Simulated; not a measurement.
# MnNi under compression and expansion

```
Mn Ni
1.0
     2.98000    0.00000    0.00000
     0.00000    2.98000    0.00000
     0.00000    0.00000    2.98000
Mn Ni
1 1
Direct
  0.00000 0.00000 0.00000
  0.50000 0.50000 0.50000
```

Conventional cell: a = 2.980 Å, b = 2.980 Å, c = 2.980 Å, α = 90.00°, β = 90.00°, γ = 90.00°. Mn (atom 1) is surrounded by 8 Ni at 2.58 Å. Around Ni (atom 2) lie 8 Mn at 2.58 Å.

The cell comes from COD entry 1523523, which wasn't checked; take it as a given geometry.

The magnetic state is the one reached from the start moments; no search over orders was made, so it needn't be the ground state.

Levels of theory: DFT, PBE, all-electron LAPW, scalar-relativistic; DFT, PBE, PAW with the program's default frozen-core files, scalar-relativistic.

For LAPW: a Γ-centred 12×12×12 k mesh, Fermi–Dirac smearing of 0.05 eV, basis error target 1 meV/atom, spin-polarised from start moments Mn1 4, Ni2 1.5 μB. PAW takes a cutoff of 420 eV at this cell. The runs share mesh, smearing and spin set-up. Plane-wave (PAW) pressures include the program's estimate of the Pulay term.

The cell above is scaled evenly, with fractional coordinates and shape held.

```
V/V(cell)  V (Å³/atom)  P, LAPW (GPa)  P, PAW (GPa)  moment, LAPW (μB)  free energy over the lowest listed, PAW (meV/atom)
   0.9500       12.570          -1.45         -1.45               4.44                                                 0.0
   0.9750       12.901          -4.88         -4.88               4.47                                                 6.6
   1.0000       13.232          -7.90         -7.89               4.50                                                19.9
   1.0250       13.563         -10.54        -10.53               4.52                                                38.9
   1.0500       13.893              ?             ?                  ?                                                   ?
```

(1) Fill in the row V/V(cell) = 1.0500.

## Answers

(1) P, LAPW (GPa) = -12.80, P, PAW (GPa) = -12.79, moment, LAPW (μB) = 4.54, free energy over the lowest listed, PAW (meV/atom) = 63.1.

Time and hardware: 10 timed runs behind this (inputs of 2 atoms) took 12 to 67 s of wall time each (median 39 s), on one thread (processor not recorded). The program was a development build.
